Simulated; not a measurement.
# Relativity in YbS

```xyz
2
Lattice="0.0000 2.8319 2.8319 2.8319 0.0000 2.8319 2.8319 2.8319 0.0000" Properties=species:S:1:pos:R:3 pbc="T T T"
Yb    2.8319    2.8319    2.8319
S     0.0000    0.0000    0.0000
```

Atom numbers follow the list: Yb1, S2.

The cell is the one relaxed in the Materials Project (mp-1820), not relaxed further here; entries there can be hypothetical.

Where the f shell is localised, expect the real compound to differ from this run without U.

One fixed cell is solved with r²SCAN by LAPW (all electrons) under different relativistic treatments. Pressure is positive in compression.

No spin–orbit coupling, which matters for the heavy atoms here.

The runs use a Γ-centred 9×9×9 k mesh, Fermi–Dirac smearing of 0.02 eV, basis error target 0.25 meV/atom, no spin polarisation.

(1) One of the runs gave P (GPa) = 6.77, gap over the k mesh and a high-symmetry path (eV) = 1.41, lowest level at Γ above −25 eV, from the valence-band top or, without a gap, the Fermi level (eV) = -19.97. Which setting was it?
A. scalar-relativistic
B. non-relativistic

Answers

(1) B. The full set:
```csv
setting,P (GPa),gap over the k mesh and a high-symmetry path (eV),"lowest level at Γ above −25 eV, from the valence-band top or, without a gap, the Fermi level (eV)"
scalar-relativistic,-3.32,none,-24.88
non-relativistic,6.77,1.41,-19.97
```

Of two timed runs behind this (inputs of 2 atoms), the shorter took 19 s of wall time and the longer 21 s, on one thread (processor not recorded). The program was a development build.
